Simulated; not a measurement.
LuSb:

```
Lu Sb
1.0
     0.00000    3.03933    3.03933
     3.03933    0.00000    3.03933
     3.03933    3.03933    0.00000
Lu Sb
1 1
Direct
  0.00000 0.00000 0.00000
  0.50000 0.50000 0.50000
```

The cell is a database's computed one.

Program: an electronic-structure code. Alike in all runs: potentials or basis all-electron LAPW, scalar-relativistic; no spin polarisation; cell as given; k mesh 8 × 8 × 8; basis error allowed 0.001 eV/atom.

Q: Order these runs on this cell by their pressure, lowest first.
A. level PBE; cutoff (eV) 221; smearing gaussian 0.022 eV
B. level PBEsol; cutoff (eV) 221; smearing gaussian 0.1 eV
C. level RPBE; cutoff (eV) 220; smearing fermi-dirac 0.05 eV

A: B (-2.5 GPa), A (0.5 GPa), C (2.5 GPa).

Run times: 3 timed runs behind this needed 6.9 to 13 s of wall time each, on one thread of Arm Neoverse V2 or Intel Xeon Platinum 8488C (Sapphire Rapids). Shared hosts; development build.
